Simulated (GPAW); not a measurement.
Runs of GPAW 26.7.0 on HgS. It takes space group F-43m (No. 216, cubic). Conventional cell: a = 5.852 Å, b = 5.852 Å, c = 5.852 Å, α = 90.00°, β = 90.00°, γ = 90.00°. Hg (site symmetry -43m) is surrounded by 4 S at 2.53 Å. Around S (site symmetry -43m) lie 4 Hg at 2.53 Å. Measurements of this composition are mostly on another form, of space group No. 152.

```csv
task,level,potentials or basis,spin,k mesh,cutoff (eV),maxiter,band path,band points,data set,spin axis theta (degrees),grid spacing,other keys,gap on the mesh (eV),pressure (GPa)
band structure,LDA,"JTH PAW 2.0, LDA, pw",off,6 × 6 × 6,600,150,"GXWKGLUWLK,UX",80,"Hg jth, S jth",-,-,-,-,(b)
single point,PBE,"GPAW PAW data sets (gpaw-data 1.2.1), pw",off,6 × 6 × 6,500,100,-,-,-,-,-,"several, not listed",none,4.8
band structure,PBEsol,"PAW data sets generated in the run's folder for this functional, pw",off,8 × 8 × 8,600,150,"GXWKGLUWLK,UX",60,-,-,-,-,-,1.4
band structure,rSCAN,"GPAW PAW data sets (gpaw-data 1.2.1), pw","SOC, no magnetisation",6 × 6 × 6,600,150,"GXWKGLUWLK,UX",80,-,90,-,-,0.12,3.1
band structure,vdW-DF2,"GPAW PAW data sets (gpaw-data 1.2.1), pw","SOC, no magnetisation",6 × 6 × 6,600,150,"GXWKGLUWLK,UX",100,-,54.7,-,-,0.11,-
band structure,r2SCAN,"GPAW PAW data sets (gpaw-data 1.2.1), pw","SOC, no magnetisation",6 × 6 × 6,600,150,"GXWKGLUWLK,UX",100,-,90,-,-,(a),3.3
```

Alike in all rows: cell as given; smearing fermi-dirac 0.05 eV.

Estimate the missing entries.

(a) 0.13; (b) -1.3.

Caveats: spin-orbit coupling was added after a scalar SCF, so levels and gaps hold it while energy, forces, pressure and moments don't (some runs); this program's spin-orbit splittings come out too wide for heavy elements (some runs); the PAW data sets were made with another functional, which shifts forces and pressure a little (some runs); spin-orbit coupling is left out, which moves the levels of the heavy elements (some runs); the mesh misses the band edges, which the band path finds closer together (some runs); the program truncates these outside data sets (some runs); the cutoff is short for stress and forces, so pressures can be off by a GPa or more (some runs).

A k mesh can miss the band edges, and rows without SOC leave out spin-orbit coupling on Hg.

A gap of «none» marks a metal or a gap under the smearing width.

The runs don't all hold the same shells in valence.

Wall-clock times with 2 atoms in the input: PBE single point, 8.3 s; vdW-DF2 band structure, 22 s; LDA band structure, 27 s; rSCAN band structure, 47 s; r2SCAN band structure, 55 s; PBEsol band structure, 56 s. They ran on one thread of various AMD EPYC and Arm Neoverse processors. This isn't a like-for-like benchmark. The hosts were shared with other jobs.
